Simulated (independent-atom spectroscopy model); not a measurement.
Calculated thin-foil intensities (RBEB ionisation, xraylib yields and rates) for an ideal detector. Only a fixed set of main lines is modelled (Kα, Kβ; from Sc Lℓ, Lη, Lα, Lβ1-4,6,15, Lγ1-3; from Gd Mα and Mβ, which are rough), and Siegbahn partners within 80 eV are merged at their weighted mean. Lines under 0.5 % are left out. Conditions: 200 keV beam, spectrum up to 20 keV.

**Question.** Every element of the compound shows at least one peak. Which elements are present, and in what ratio?

```
energy (keV)  relative intensity
       1.482                 2.8
       1.542                 1.0
       1.694                67.7
       1.752                29.0
       1.823                 4.0
       2.121               100.0
       2.203                53.7
       3.335                 2.2
       3.606                0.76
       3.768                59.3
       4.029                26.7
       4.101                11.0
       4.302                 7.9
       4.572                 3.6
       4.829                 2.3
       8.494                 3.3
       9.628                 6.8
       9.713                59.6
      10.309                0.64
      11.160                0.81
      11.205                 3.0
      11.443                23.6
      11.583                12.4
      11.610                 3.5
      13.375                41.9
      13.382                 4.6
      13.709                0.77
      13.807                0.95
      14.958                 6.5
      15.185                0.75
```

In this model the signal per atom, relative to the largest, is 0.677 for the peak at 1.694, 1.00 for the peak at 2.121, 0.593 for the peak at 3.768.

**Answer.** RbTeAu. Assignments: 1.482 Rb Lℓ, 1.542 Rb Lη, 1.694 Rb Lα1,2, 1.752 Rb Lβ1, 1.823 Rb Lβ3,4, 2.121 Au Mα1,2, 2.203 Au Mβ, 3.335 Te Lℓ, 3.606 Te Lη, 3.768 Te Lα1,2, 4.029 Te Lβ1, 4.101 Te Lβ3,4, 4.302 Te Lβ2,15, 4.572 Te Lγ1, 4.829 Te Lγ2,3, 8.494 Au Lℓ, 9.628 Au Lα2, 9.713 Au Lα1, 10.309 Au Lη, 11.160 Au Lβ6, 11.205 Au Lβ4, 11.443 Au Lβ1, 11.583 Au Lβ2,15, 11.610 Au Lβ3, 13.375 Rb Kα1,2, 13.382 Au Lγ1, 13.709 Au Lγ2, 13.807 Au Lγ3, 14.958 Rb Kβ1,3, 15.185 Rb Kβ2. Intensity over signal per atom gives Rb 67.7/0.677 ≈ 100, Au 100.0/1.00 ≈ 100, Te 59.3/0.593 ≈ 100, in the ratio 1 : 1 : 1.
